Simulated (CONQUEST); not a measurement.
**AlN under changes of volume**

One of the cells (10.417 Å³/atom); the others are scaled copies at fixed shape and fractional positions:

```
CELL_PARAMETERS angstrom
3.08863 0.00000 0.00000
0.00000 3.08863 0.00000
0.00000 0.00000 4.36799
ATOMIC_POSITIONS crystal
Al 0.00000 0.00000 0.00000
Al 0.50000 0.50000 0.50000
N 0.00000 0.50000 0.75000
N 0.50000 0.00000 0.25000
```

Measurements of this composition are mostly on another form, of space group No. 186.

| Item | Value |
| --- | --- |
| Program | CONQUEST 1.3 |
| Functional | LDA |
| Potentials or basis | PseudoDojo NC LDA, DZP, grid of 36 × 36 × 48 points |
| k mesh | 9 × 9 × 6 |
| Occupations | fermi-dirac, width 0.05 eV |
| Spin | no spin polarisation |

```csv
volume (Å³/atom),energy over the lowest point (meV/atom),pressure (GPa),gap on the mesh (eV)
9.792,18.48,12.1,3.24
10.001,?,?,?
10.209,0.00,1.8,3.22
10.417,0.26,-2.2,3.21
10.626,5.17,-5.5,3.21
10.834,14.48,-8.7,3.20
11.042,27.88,-11.8,3.19
```

Q: What does the run at 10.001 Å³/atom give?

A: Energy over the lowest point 5.95 meV/atom; pressure 7.3 GPa; gap on the mesh 3.23 eV.

Worked out: A Birch-Murnaghan fit of order 3 (a polynomial in V^(-2/3)) to the other rows has its minimum at 10.31 Å³/atom with B0 = V·E''(V) = 206 GPa and B' = 5.9. It gives 5.93 meV/atom at 10.001 Å³/atom, against the run's 5.95, and -dE/dV = 6.9 GPa, against 7.3. A straight line through the other rows of the gap, of slope -0.393 eV per unit of ln V, gives 3.23 eV, against the run's 3.23.

Energies are extrapolated to zero smearing.

Caveats: an odd mesh through Γ misses points on the zone boundary, where band edges often lie; the basis of atomic orbitals isn't converged, which shifts pressures, moduli and gaps; the run breaks the cell's symmetry a little.

Run times: 7 timed runs behind this (LDA equation of state) needed 94 s to 1.9 min of wall time each (median 1.8 min), on one thread of Intel Xeon Platinum 8559C (Emerald Rapids). Launch command: `Conquest`. The hosts were shared with other jobs.
